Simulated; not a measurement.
Cd2SeS: the effect of functional

The system is Cd2SeS.

```
CELL_PARAMETERS angstrom
4.38194 0.00000 0.00000
-2.19097 3.79487 0.00000
0.00000 0.00000 7.14532
ATOMIC_POSITIONS crystal
Cd 0.33333 0.66667 0.00964
Cd 0.00000 0.00000 0.49023
Se 0.33333 0.66667 0.62575
S 0.00000 0.00000 0.12238
```

The cell comes from a database or a generator and needn't be the stable form of this composition.

The cell isn't the ideal one: volume scaled by 1.06.

Alike in all runs:

```yaml
Program: an electronic-structure code
Task: single point
Potentials_or_basis: all-electron LAPW, scalar-relativistic
Cutoff: 234 eV (chosen from the basis error)
Basis_error_allowed: 0.002 eV/atom
k_mesh: 7 × 7 × 4
Occupations: fermi-dirac, width 0.05 eV
Spin: no spin polarisation
```

| functional | gap on the mesh (eV) | pressure (GPa) | largest force (eV/Å) |
| --- | --- | --- | --- |
| LDA | 0.29 | -6.7 | 0.06 |
| PBEsol | 0.44 | -5.1 | 0.04 |
| r2SCAN | ? | ? | ? |

Q: What does the run with functional r2SCAN give?

A: gap on the mesh 1.01 eV; pressure -4.2 GPa; largest force 0.03 eV/Å.

Runs at the PBE level aren't shown here.

Wall-clock times with 4 atoms in the input: PBEsol single point, 47 s; LDA single point, 52 s; r2SCAN single point, 55 s. They ran on 2 threads of Intel Xeon at 2.5 GHz (Skylake/Cascade Lake). The times give a sense of scale, and aren't a controlled comparison. The hosts were shared with other jobs. The program was a development build.
